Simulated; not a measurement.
# NbPd3: equation of state

Aim: scale the cell of NbPd3 up and down at fixed shape and fractional positions, and get the equilibrium volume and bulk modulus with LAPW, PAW and all-electron datasets made for the crystal.

Method: DFT LDA, scalar-relativistic.

## Step 1: The starting structure

The structure is tetragonal, space group I4/mmm (No. 139). Conventional cell: a = 3.870 Å, b = 3.870 Å, c = 7.960 Å, α = 90.00°, β = 90.00°, γ = 90.00°. Nb (site symmetry 4/mmm) has 12 Pd at 2.74 to 2.78 Å in its first shell of neighbours. Around Pd (site symmetry -4m2) lie 8 Pd at 2.74 to 2.78 Å and 4 Nb at 2.78 Å. Pd (site symmetry 4/mmm) is surrounded by 4 Nb at 2.74 Å and 8 Pd at 2.78 Å.

Coordinates:

```xyz
4
Lattice="-1.9350 1.9350 3.9800 1.9350 -1.9350 3.9800 1.9350 1.9350 -3.9800" Properties=species:S:1:pos:R:3 pbc="T T T"
Nb    0.0000    0.0000    0.0000
Pd    0.0000    1.9350    1.9900
Pd    1.9350    0.0000    1.9900
Pd    0.0000    0.0000    3.9800
```

Atoms are numbered in the order of the input: Nb1, Pd2, Pd3, Pd4.

## Step 2: Volume × 0.94, LAPW

Input file input.yaml:

```yaml
crystal:
  lattice:
    - [-1.8954991204, 1.8954991204, 3.8987527127]
    - [1.8954991204, -1.8954991204, 3.8987527127]
    - [1.8954991204, 1.8954991204, -3.8987527127]
  atoms:
    - { symbol: Nb, position: [0.0, 0.0, 0.0] }
    - { symbol: Pd, position: [0.75, 0.25, 0.5] }
    - { symbol: Pd, position: [0.25, 0.75, 0.5] }
    - { symbol: Pd, position: [0.5, 0.5, 0.0] }
kpoints:
  mp_grid: { grid: [15, 15, 15] }
  band_path:
    path:
      - [0.0, 0.0, 0.0]
      - [0.0, 0.0, 0.5]
      - [0.25, 0.25, 0.25]
      - [0.0, 0.5, 0.0]
      - [0.0, 0.0, 0.0]
      - [0.5, 0.5, -0.5]
      - [0.309092968, 0.690907032, -0.309092968]
      - [-0.309092968, 0.309092968, 0.309092968]
      - [0.0, 0.0, 0.0]
    npoints: 5
scf:
  occupations: { method: fermi_dirac, width: 0.03 }
hamiltonian:
  xc: lda
  pseudopotentials: { kind: all_electron, lapw: { basis_error: 0.0005 } }
output:
  forces: true
  stress: true
  eigenvalues: true
```

The run is started by

```sh
$ dft run input.yaml --threads 1 --pin off --max-ram 4096MiB --backend cpu --events-out ev --progress --plain --runs-dir out
```

Output, shortened:

```text
LAPW: plane waves up to 8.916 Å⁻¹, error target 5.0e-4 eV per atom; small_component_spin mean_spin; Nb in spheres of 1.340 Å, 31 of its electrons in bands, Dirac shells []; Pd in spheres of 1.340 Å, 28 of its electrons in bands, Dirac shells []
[...]
Pseudopotentials: kind: all_electron
Pseudopotential: Nb, LAPW, valence charge 31, Koelling and Harmon's equation, gaussian nucleus
Pseudopotential: Pd, LAPW, valence charge 28, Koelling and Harmon's equation, gaussian nucleus
Functional definition: SPW92
[...]
Crystal: 4 atoms, lattice volume = 56.032 Å³
Basis set: ecut = 302.8728288298816 eV, 679 PW (Γ), FFT grids on a1+a3, a2+a3, a3, exchange–correlation at level 2
Bands: 69, of which v1, the nominal top of the filled ones, is band 58 counted from 1 (57 counted from 0)
Symmetry: 16 space group operations
Space group: I4/mmm (ITA 139), of the structure as read, at distance tolerance 3.8e-5 Å
k-points: 288 of 3375
[...]
SCF iter   1: F=—  HF=-515379.030690 eV  |F-HF|=—  |Δ(HF+E_count)|=         —  Δρ=8.52e-2  dr2=5.94e0  ethr=5.16e-3  ⟨swp⟩=2.0  Hψ=122913  notcnv=0
[...]
the basis was enlarged: its passes take 1.2 MiB over the memory plan, 1 of 1 planned eigensolver slots
[...]
SCF iter  12: F=-515373.709800 eV  HF=-515373.709800 eV  |F-HF|=3.76e-8  |Δ(HF+E_count)|=   6.76e-8  Δρ=4.04e-6  dr2=1.78e-8  ethr=2.20e-10  ⟨swp⟩=2.0  Hψ=57804  notcnv=0
[...]
NSCF: frozen V_eff on 41 k-points
SCF converged after 12 iterations
Free energy (F): -515373.709800 eV
[...]
E sigma→0 (E₀):  -515373.707116 eV
Entropy (-TS):   -0.005368 eV (-1.342 meV/atom)
Fermi energy:    24.405278 eV
[...]
--- Forces (eV/Å), atoms counted from 1 ---
  atom   1  Nb    -0.00000000     0.00000000     0.00000000
  atom   2  Pd     0.00000000     0.00000000     0.00000000
  atom   3  Pd     0.00000000     0.00000000     0.00000000
  atom   4  Pd     0.00000000    -0.00000000     0.00000000
[...]
--- Stress (GPa, compression-positive) ---
       11.928285       0.000000       0.000000
        0.000000      11.928285       0.000000
        0.000000       0.000000      11.588038
  P = ⅓ Tr σ = 11.8149 GPa (118.149 kbar)
--- Band table (eV; the first three rows and the last of 288) ---
[...]
```

It took 9.1 min on 1 thread of Arm Neoverse V1, shared host; peak memory 2.9 GiB.

This run gives: pressure 11.81 GPa; no gap.

## Step 3: Volume × 0.94, PAW

Input file input.yaml:

```yaml
crystal:
  lattice:
    - [-1.8954991204, 1.8954991204, 3.8987527127]
    - [1.8954991204, -1.8954991204, 3.8987527127]
    - [1.8954991204, 1.8954991204, -3.8987527127]
  atoms:
    - { symbol: Nb, position: [0.0, 0.0, 0.0] }
    - { symbol: Pd, position: [0.75, 0.25, 0.5] }
    - { symbol: Pd, position: [0.25, 0.75, 0.5] }
    - { symbol: Pd, position: [0.5, 0.5, 0.0] }
kpoints:
  mp_grid: { grid: [15, 15, 15] }
scf:
  occupations: { method: fermi_dirac, width: 0.03 }
hamiltonian:
  xc: lda
  pseudopotentials: { kind: paw }
output:
  forces: true
  stress: true
  eigenvalues: true
  efg: { contact_densities: true }
```

The run is started by

```sh
$ dft run input.yaml --threads 1 --pin off --max-ram 4096MiB --backend cpu --events-out ev --progress --plain --runs-dir out
```

Output, shortened:

```text
Nb, Pd: output.efg is read without spin–orbit coupling, which moves field gradients at and beside such atoms by some per cent and up to a factor of two; PAW files take it under magnetization.noncollinear and magnetization.spin_orbit
[...]
Pseudopotentials: kind: paw
Pseudopotential: Nb, paw, valence charge 13, recommended cutoff 420 eV (normal)
Pseudopotential: Pd, paw, valence charge 18, recommended cutoff 420 eV (normal)
Functional definition: SPW92
[...]
Crystal: 4 atoms, lattice volume = 56.032 Å³
Basis set: ecut = 420 eV, 1073 PW (Γ)
Bands: 41, of which v1, the nominal top of the filled ones, is band 34 counted from 1 (33 counted from 0)
Symmetry: 16 space group operations
Space group: I4/mmm (ITA 139), of the structure as read, at distance tolerance 3.8e-5 Å
k-points: 288 of 3375
[...]
--- Stress (GPa, compression-positive) ---
       11.892267      -0.000000      -0.000000
       -0.000000      11.892267       0.000000
       -0.000000       0.000000      11.548077
  P = ⅓ Tr σ = 11.7775 GPa (117.775 kbar)
--- PAW observables at the nuclei: V_zz in 10²¹ V/m², potentials from the cell's mean, atoms counted from 1 ---
  atom   1  Nb V_zz =    -2.411490   η = 0.0000   by run symmetry: allowed
            electrostatic potential = -6148.515142 V   contact ρ = 538591.031479 e/Å³
  atom   2  Pd V_zz =    +1.772668   η = 0.0000   by run symmetry: allowed
            electrostatic potential = -7258.054340 V   contact ρ = 862123.507853 e/Å³
  atom   3  Pd V_zz =    +1.772668   η = 0.0000   by run symmetry: allowed
            electrostatic potential = -7258.054340 V   contact ρ = 862123.507853 e/Å³
  atom   4  Pd V_zz =   -12.284810   η = 0.0000   by run symmetry: allowed
            electrostatic potential = -7258.106960 V   contact ρ = 862130.749462 e/Å³
--- Band table (eV; the first three rows and the last of 288) ---
[...]
```

Wall time 29 s (1 thread of Arm Neoverse V1, shared host); peak memory 0.7 GiB.

In short: pressure 11.78 GPa; no gap; Vzz Nb1 -2.41 (η = 0.00), Pd2 1.77 (η = 0.00), Pd4 -12.28 (η = 0.00) (10²¹ V/m²).

## Step 4: Volume × 0.94, crystal datasets

input.yaml: that of step 3 with these lines changed.

```diff
@@ -16,3 +16,3 @@
   xc: lda
-  pseudopotentials: { kind: paw }
+  pseudopotentials: { kind: all_electron, datasets: crystal }
 output:
```

The run is started by

```sh
$ dft run input.yaml --threads 1 --pin off --max-ram 4096MiB --backend cpu --events-out ev --progress --plain --runs-dir out
```

Output, shortened:

```text
[...]
Nb, Pd: output.efg is read without spin–orbit coupling, which moves field gradients at and beside such atoms by some per cent and up to a factor of two; PAW files take it under magnetization.noncollinear and magnetization.spin_orbit
[...]
Pseudopotentials: kind: all_electron
Pseudopotential: Nb, paw, valence charge 13, recommended cutoff 280 eV (normal), Koelling and Harmon's equation, gaussian nucleus
Pseudopotential: Pd, paw, valence charge 18, recommended cutoff 280 eV (normal), Koelling and Harmon's equation, gaussian nucleus
Functional definition: SPW92
[...]
Crystal: 4 atoms, lattice volume = 56.032 Å³
Basis set: ecut = 280 eV, 591 PW (Γ)
Bands: 41, of which v1, the nominal top of the filled ones, is band 34 counted from 1 (33 counted from 0)
Symmetry: 16 space group operations
Space group: I4/mmm (ITA 139), of the structure as read, at distance tolerance 3.8e-5 Å
[...]
--- Stress (GPa, compression-positive) ---
       11.926421       0.000000       0.000000
        0.000000      11.926421       0.000000
        0.000000      -0.000000      11.586789
  P = ⅓ Tr σ = 11.8132 GPa (118.132 kbar)
--- PAW observables at the nuclei: V_zz in 10²¹ V/m², potentials from the cell's mean, atoms counted from 1 ---
  atom   1  Nb V_zz =    -2.469133   η = 0.0000   by run symmetry: allowed
            electrostatic potential = -6144.469954 V   contact ρ = 538639.974718 e/Å³
  atom   2  Pd V_zz =    +1.733930   η = 0.0000   by run symmetry: allowed
            electrostatic potential = -7253.997636 V   contact ρ = 862113.893548 e/Å³
  atom   3  Pd V_zz =    +1.733930   η = 0.0000   by run symmetry: allowed
            electrostatic potential = -7253.997636 V   contact ρ = 862113.893548 e/Å³
  atom   4  Pd V_zz =   -12.306829   η = -0.0000   by run symmetry: allowed
            electrostatic potential = -7254.037954 V   contact ρ = 862121.265367 e/Å³
--- Band table (eV; the first three rows and the last of 288) ---
[...]
```

Wall time 3 min (1 thread of Arm Neoverse V1, shared host); peak memory 2.2 GiB.

Read from it: pressure 11.81 GPa; no gap; Vzz Nb1 -2.47 (η = 0.00), Pd2 1.73 (η = 0.00), Pd4 -12.31 (η = 0.00) (10²¹ V/m²).

## Step 5: Volume × 0.98, LAPW

Input file input.yaml:

```yaml
crystal:
  lattice:
    - [-1.9220130315, 1.9220130315, 3.9532877858]
    - [1.9220130315, -1.9220130315, 3.9532877858]
    - [1.9220130315, 1.9220130315, -3.9532877858]
  atoms:
    - { symbol: Nb, position: [0.0, 0.0, 0.0] }
    - { symbol: Pd, position: [0.75, 0.25, 0.5] }
    - { symbol: Pd, position: [0.25, 0.75, 0.5] }
    - { symbol: Pd, position: [0.5, 0.5, 0.0] }
kpoints:
  mp_grid: { grid: [15, 15, 15] }
  band_path:
    path:
      - [0.0, 0.0, 0.0]
      - [0.0, 0.0, 0.5]
      - [0.25, 0.25, 0.25]
      - [0.0, 0.5, 0.0]
      - [0.0, 0.0, 0.0]
      - [0.5, 0.5, -0.5]
      - [0.309092968, 0.690907032, -0.309092968]
      - [-0.309092968, 0.309092968, 0.309092968]
      - [0.0, 0.0, 0.0]
    npoints: 5
scf:
  occupations: { method: fermi_dirac, width: 0.03 }
hamiltonian:
  xc: lda
  pseudopotentials: { kind: all_electron, lapw: { basis_error: 0.0005 } }
output:
  forces: true
  stress: true
  eigenvalues: true
```

The run is started by

```sh
$ dft run input.yaml --threads 1 --pin off --max-ram 4096MiB --backend cpu --events-out ev --progress --plain --runs-dir out
```

Output, shortened:

```text
LAPW: plane waves up to 8.781 Å⁻¹, error target 5.0e-4 eV per atom; small_component_spin mean_spin; Nb in spheres of 1.359 Å, 29 of its electrons in bands, Dirac shells []; Pd in spheres of 1.359 Å, 28 of its electrons in bands, Dirac shells []
[...]
Pseudopotentials: kind: all_electron
Pseudopotential: Nb, LAPW, valence charge 29, Koelling and Harmon's equation, gaussian nucleus
Pseudopotential: Pd, LAPW, valence charge 28, Koelling and Harmon's equation, gaussian nucleus
Functional definition: SPW92
[...]
Crystal: 4 atoms, lattice volume = 58.416 Å³
Basis set: ecut = 293.75627991706284 eV, 679 PW (Γ), FFT grids on a1+a3, a2+a3, a3, exchange–correlation at level 2
Bands: 68, of which v1, the nominal top of the filled ones, is band 57 counted from 1 (56 counted from 0)
Symmetry: 16 space group operations
[...]
the basis was enlarged: its passes take 1.2 MiB over the memory plan, 1 of 1 planned eigensolver slots
[...]
SCF iter  11: F=-515373.796967 eV  HF=-515373.796967 eV  |F-HF|=4.22e-8  |Δ(HF+E_count)|=   1.18e-6  Δρ=9.26e-6  dr2=6.19e-8  ethr=5.47e-9  ⟨swp⟩=2.0  Hψ=56942  notcnv=0
[...]
NSCF: frozen V_eff on 41 k-points
SCF converged after 11 iterations
Free energy (F): -515373.796967 eV
[...]
E sigma→0 (E₀):  -515373.794166 eV
Entropy (-TS):   -0.005601 eV (-1.400 meV/atom)
Fermi energy:    23.173097 eV
[...]
--- Forces (eV/Å), atoms counted from 1 ---
  atom   1  Nb     0.00000000    -0.00000000     0.00000000
  atom   2  Pd     0.00000000    -0.00000000     0.00000000
  atom   3  Pd     0.00000000    -0.00000000     0.00000000
  atom   4  Pd     0.00000000     0.00000000     0.00000000
[...]
--- Stress (GPa, compression-positive) ---
        0.449868       0.000000       0.000000
        0.000000       0.449868       0.000000
        0.000000       0.000000       0.184046
  P = ⅓ Tr σ = 0.3613 GPa (3.613 kbar)
--- Band table (eV; the first three rows and the last of 288) ---
[...]
```

Wall time 8 min (1 thread of Arm Neoverse V1, shared host); peak memory 2.9 GiB.

This run gives: pressure 0.36 GPa; no gap.

## Step 6: Volume × 0.98, PAW

Input file input.yaml:

```yaml
crystal:
  lattice:
    - [-1.9220130315, 1.9220130315, 3.9532877858]
    - [1.9220130315, -1.9220130315, 3.9532877858]
    - [1.9220130315, 1.9220130315, -3.9532877858]
  atoms:
    - { symbol: Nb, position: [0.0, 0.0, 0.0] }
    - { symbol: Pd, position: [0.75, 0.25, 0.5] }
    - { symbol: Pd, position: [0.25, 0.75, 0.5] }
    - { symbol: Pd, position: [0.5, 0.5, 0.0] }
kpoints:
  mp_grid: { grid: [15, 15, 15] }
scf:
  occupations: { method: fermi_dirac, width: 0.03 }
hamiltonian:
  xc: lda
  pseudopotentials: { kind: paw }
output:
  forces: true
  stress: true
  eigenvalues: true
  efg: { contact_densities: true }
```

The run is started by

```sh
$ dft run input.yaml --threads 1 --pin off --max-ram 4096MiB --backend cpu --events-out ev --progress --plain --runs-dir out
```

Output, shortened:

```text
Nb, Pd: output.efg is read without spin–orbit coupling, which moves field gradients at and beside such atoms by some per cent and up to a factor of two; PAW files take it under magnetization.noncollinear and magnetization.spin_orbit
[...]
Pseudopotentials: kind: paw
Pseudopotential: Nb, paw, valence charge 13, recommended cutoff 420 eV (normal)
Pseudopotential: Pd, paw, valence charge 18, recommended cutoff 420 eV (normal)
Functional definition: SPW92
[...]
Crystal: 4 atoms, lattice volume = 58.416 Å³
Basis set: ecut = 420 eV, 1153 PW (Γ)
Bands: 41, of which v1, the nominal top of the filled ones, is band 34 counted from 1 (33 counted from 0)
Symmetry: 16 space group operations
Space group: I4/mmm (ITA 139), of the structure as read, at distance tolerance 3.9e-5 Å
k-points: 288 of 3375
[...]
--- Stress (GPa, compression-positive) ---
        0.435365       0.000000      -0.000000
        0.000000       0.435365      -0.000000
        0.000000       0.000000       0.165076
  P = ⅓ Tr σ = 0.3453 GPa (3.453 kbar)
--- PAW observables at the nuclei: V_zz in 10²¹ V/m², potentials from the cell's mean, atoms counted from 1 ---
  atom   1  Nb V_zz =    -2.257922   η = 0.0000   by run symmetry: allowed
            electrostatic potential = -6147.114394 V   contact ρ = 538589.533136 e/Å³
  atom   2  Pd V_zz =    +1.639319   η = 0.0000   by run symmetry: allowed
            electrostatic potential = -7256.885746 V   contact ρ = 862119.317900 e/Å³
  atom   3  Pd V_zz =    +1.639319   η = 0.0000   by run symmetry: allowed
            electrostatic potential = -7256.885746 V   contact ρ = 862119.317900 e/Å³
  atom   4  Pd V_zz =   -11.749161   η = 0.0000   by run symmetry: allowed
            electrostatic potential = -7256.942919 V   contact ρ = 862126.321948 e/Å³
--- Band table (eV; the first three rows and the last of 288) ---
[...]
```

It took 31 s on 1 thread of Arm Neoverse V1, shared host; peak memory 0.72 GiB.

In short: pressure 0.35 GPa; no gap; Vzz Nb1 -2.26 (η = 0.00), Pd2 1.64 (η = 0.00), Pd4 -11.75 (η = 0.00) (10²¹ V/m²).

## Step 7: Volume × 0.98, crystal datasets

input.yaml: that of step 6 with these lines changed.

```diff
@@ -16,3 +16,3 @@
   xc: lda
-  pseudopotentials: { kind: paw }
+  pseudopotentials: { kind: all_electron, datasets: crystal }
 output:
```

The run is started by

```sh
$ dft run input.yaml --threads 1 --pin off --max-ram 4096MiB --backend cpu --events-out ev --progress --plain --runs-dir out
```

Output, shortened:

```text
[...]
Nb, Pd: output.efg is read without spin–orbit coupling, which moves field gradients at and beside such atoms by some per cent and up to a factor of two; PAW files take it under magnetization.noncollinear and magnetization.spin_orbit
[...]
Pseudopotentials: kind: all_electron
Pseudopotential: Nb, paw, valence charge 13, recommended cutoff 280 eV (normal), Koelling and Harmon's equation, gaussian nucleus
Pseudopotential: Pd, paw, valence charge 18, recommended cutoff 280 eV (normal), Koelling and Harmon's equation, gaussian nucleus
Functional definition: SPW92
[...]
Crystal: 4 atoms, lattice volume = 58.416 Å³
Basis set: ecut = 280 eV, 631 PW (Γ)
Bands: 41, of which v1, the nominal top of the filled ones, is band 34 counted from 1 (33 counted from 0)
Symmetry: 16 space group operations
Space group: I4/mmm (ITA 139), of the structure as read, at distance tolerance 3.9e-5 Å
[...]
--- Stress (GPa, compression-positive) ---
        0.448534       0.000000       0.000000
        0.000000       0.448534       0.000000
        0.000000       0.000000       0.182855
  P = ⅓ Tr σ = 0.3600 GPa (3.600 kbar)
--- PAW observables at the nuclei: V_zz in 10²¹ V/m², potentials from the cell's mean, atoms counted from 1 ---
  atom   1  Nb V_zz =    -2.313946   η = 0.0000   by run symmetry: allowed
            electrostatic potential = -6143.089625 V   contact ρ = 538638.510699 e/Å³
  atom   2  Pd V_zz =    +1.609293   η = 0.0000   by run symmetry: allowed
            electrostatic potential = -7252.841870 V   contact ρ = 862109.734248 e/Å³
  atom   3  Pd V_zz =    +1.609293   η = 0.0000   by run symmetry: allowed
            electrostatic potential = -7252.841870 V   contact ρ = 862109.734248 e/Å³
  atom   4  Pd V_zz =   -11.785019   η = 0.0000   by run symmetry: allowed
            electrostatic potential = -7252.887758 V   contact ρ = 862116.844073 e/Å³
--- Band table (eV; the first three rows and the last of 288) ---
[...]
```

Run time: 3 min. Hardware: 1 thread of Arm Neoverse V1, shared host; peak memory 2.2 GiB.

Result: pressure 0.36 GPa; no gap; Vzz Nb1 -2.31 (η = 0.00), Pd2 1.61 (η = 0.00), Pd4 -11.79 (η = 0.00) (10²¹ V/m²).

## Step 8: Volume × 1.01, LAPW

Input file input.yaml:

```yaml
crystal:
  lattice:
    - [-1.9414286186, 1.9414286186, 3.9932226885]
    - [1.9414286186, -1.9414286186, 3.9932226885]
    - [1.9414286186, 1.9414286186, -3.9932226885]
  atoms:
    - { symbol: Nb, position: [0.0, 0.0, 0.0] }
    - { symbol: Pd, position: [0.75, 0.25, 0.5] }
    - { symbol: Pd, position: [0.25, 0.75, 0.5] }
    - { symbol: Pd, position: [0.5, 0.5, 0.0] }
kpoints:
  mp_grid: { grid: [15, 15, 15] }
  band_path:
    path:
      - [0.0, 0.0, 0.0]
      - [0.0, 0.0, 0.5]
      - [0.25, 0.25, 0.25]
      - [0.0, 0.5, 0.0]
      - [0.0, 0.0, 0.0]
      - [0.5, 0.5, -0.5]
      - [0.309092968, 0.690907032, -0.309092968]
      - [-0.309092968, 0.309092968, 0.309092968]
      - [0.0, 0.0, 0.0]
    npoints: 5
scf:
  occupations: { method: fermi_dirac, width: 0.03 }
hamiltonian:
  xc: lda
  pseudopotentials: { kind: all_electron, lapw: { basis_error: 0.0005 } }
output:
  forces: true
  stress: true
  eigenvalues: true
```

The run is started by

```sh
$ dft run input.yaml --threads 1 --pin off --max-ram 4096MiB --backend cpu --events-out ev --progress --plain --runs-dir out
```

Output, shortened:

```text
LAPW: plane waves up to 8.684 Å⁻¹, error target 5.0e-4 eV per atom; small_component_spin mean_spin; Nb in spheres of 1.373 Å, 29 of its electrons in bands, Dirac shells []; Pd in spheres of 1.373 Å, 28 of its electrons in bands, Dirac shells []
[...]
Pseudopotentials: kind: all_electron
Pseudopotential: Nb, LAPW, valence charge 29, Koelling and Harmon's equation, gaussian nucleus
Pseudopotential: Pd, LAPW, valence charge 28, Koelling and Harmon's equation, gaussian nucleus
Functional definition: SPW92
[...]
Crystal: 4 atoms, lattice volume = 60.204 Å³
Basis set: ecut = 287.301982716404 eV, 679 PW (Γ), FFT grids on a1+a3, a2+a3, a3, exchange–correlation at level 2
Bands: 68, of which v1, the nominal top of the filled ones, is band 57 counted from 1 (56 counted from 0)
Symmetry: 16 space group operations
[...]
SCF iter  13: F=-515373.761068 eV  HF=-515373.761068 eV  |F-HF|=1.73e-8  |Δ(HF+E_count)|=   2.00e-8  Δρ=2.90e-6  dr2=1.10e-8  ethr=3.69e-11  ⟨swp⟩=2.0  Hψ=56946  notcnv=0
[...]
NSCF: frozen V_eff on 41 k-points
SCF converged after 13 iterations
Free energy (F): -515373.761068 eV
[...]
E sigma→0 (E₀):  -515373.758159 eV
Entropy (-TS):   -0.005819 eV (-1.455 meV/atom)
Fermi energy:    22.313250 eV
[...]
--- Forces (eV/Å), atoms counted from 1 ---
  atom   1  Nb    -0.00000000     0.00000000     0.00000000
  atom   2  Pd     0.00000000    -0.00000000     0.00000000
  atom   3  Pd     0.00000000    -0.00000000     0.00000000
  atom   4  Pd     0.00000000     0.00000000     0.00000000
[...]
--- Stress (GPa, compression-positive) ---
       -6.512216       0.000000       0.000000
        0.000000      -6.512216       0.000000
        0.000000       0.000000      -6.719990
  P = ⅓ Tr σ = -6.5815 GPa (-65.815 kbar)
--- Band table (eV; the first three rows and the last of 288) ---
[...]
```

It took 9.3 min on 1 thread of Arm Neoverse V1, shared host; peak memory 2.8 GiB.

Result: pressure -6.58 GPa; no gap.

(Continued in part 2 of 2.)
